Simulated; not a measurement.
## Epitaxial strain in Ti$_{2}$C: moduli and critical thickness

Method: DFT r2SCAN, scalar-relativistic, plane waves, PAW. (500 eV cutoff, 12×12×4 k-mesh, Gaussian smearing of 0.10 eV, no spin polarisation)

Starting point, cell and atoms relaxed:

```
Ti C
1.0
     3.07796    0.00000    0.00000
    -1.53898    2.66559    0.00000
     0.00000    0.00000   14.46257
Ti C
6 3
Cartesian
  0.0000 1.7771 13.1881
  0.0000 0.0000 10.9162
  0.0000 0.0000 3.5464
  1.5390 0.8885 1.2744
  1.5390 0.8885 8.3673
  0.0000 1.7771 6.0953
  1.5390 0.8885 12.0521
  0.0000 1.7771 2.4104
  0.0000 0.0000 7.2313
```

The a-b plane is strained alike in both directions, as on a substrate, while c and the atoms relax within the symmetry that the strain leaves. Stress is positive in compression; energies are free energies at the smearing used, per atom. In a metal the modulus and the response of c depend on the k mesh and the smearing, and in simple metals such as Al they can be off by tens of per cent.

```csv
strain (%),c (Å),σ in plane (GPa),ΔE (meV/atom)
-2.0,14.6164,8.09,13.22
-1.0,14.5367,4.03,3.34
+0.0,14.4626,0.05,0.00
+1.0,14.3883,-3.71,3.03
```

Q: Get the biaxial modulus twice, from the stresses and from the energies of the innermost pair.

A: From stress: M = −Δσ/Δε = (4.03 − (-3.71)) / 0.020 = 387 GPa. Two in-plane directions each store σε/2, so the energy density is Mε²: M = (mean ΔE)/(V ε²) = 3.19 meV / (13.184 Å³ × 0.010²) × 0.16022 GPa Å³/meV = 388 GPa. The two agree.

Q: How does c respond, and up to what thickness can a film with 1 % or 2 % misfit stay coherent on a thick substrate?

A: c answers with ε_c = −0.51 ε. In an isotropic solid that ratio is 2ν/(1 − ν), so ν = r/(2 + r) = 0.20. A film of thickness h stores Mε²h per area, 38.7 mJ/m² per nm at 1 %. The Matthews–Blakeslee balance for pure edge misfit dislocations, h = b/(8πf(1 + ν)) × (ln(h/b) + 1), with b taken as the in-plane vector a = 3.08 Å, solved by iteration, gives 3.5 nm at f = 1 % and 1.2 nm at 2 %. This is an isotropic estimate in which the moduli cancel; the real Burgers vector, glide system, anisotropy and slow kinetics can shift it by a factor of a few, mostly upward.

Wall times with 9 atoms in the input, where recorded: r2SCAN single point, 83 s on one thread of Intel Xeon at 2.5 GHz (Skylake/Cascade Lake); r2SCAN cell relaxation (3 runs), 6.2 to 8 min each on one thread of AMD EPYC (Zen 3). Launch command: `dft run input.yaml --threads 1 --pin off --max-ram 2560MiB --backend cpu --events-out ev --progress --plain --runs-dir out`. Each time covers all that its run computed. The hosts were shared, so the times are rough. The program was a development build.
